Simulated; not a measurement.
The system is In2Au.

```
Au In
1.0
     0.00000    3.25100    3.25100
     3.25100    0.00000    3.25100
     3.25100    3.25100    0.00000
Au In
1 2
Cartesian
  0.0000 0.0000 0.0000
  4.8765 4.8765 4.8765
  1.6255 1.6255 1.6255
```

Base run:

| Quantity | Value |
| --- | --- |
| Program | unnamed code |
| Functional | BLYP |
| Potentials or basis | built-in PAW |
| Cutoff | 420 eV (not typed: the program's choice for these potentials) |
| k mesh | 7 × 7 × 7 |
| Occupations | fermi-dirac, width 0.05 eV |
| Spin | no spin polarisation |

Its results: band gap on the k mesh none (metal or under the smearing width); pressure 12.3 GPa.

Question: The run is repeated on the same cell with these changes: functional from BLYP to r2SCAN; cutoff from 420 eV (not typed: the program's choice for these potentials) to 500 eV (not typed: the program's choice for these potentials). What comes out?

Answer: Band gap on the k mesh none (metal or under the smearing width); pressure 2.5 GPa.

Caveats: spin-orbit coupling is left out, which moves the levels of the heavy elements; the PAW data sets come from PBE, with cores solved anew for the run's functional, which leaves a small shift of forces and pressure.

Wall times with 3 atoms in the input: BLYP band structure, 4.3 s; r2SCAN band structure, 8.1 s. They ran on 2 threads of Arm Neoverse V2. Launch command: `dft run input.yaml --threads 2 --pin off --max-ram 5632MiB --backend cpu --events-out ev --progress --plain --runs-dir out`. Each time covers all that its run computed. The hosts were shared, and the program was a development build.
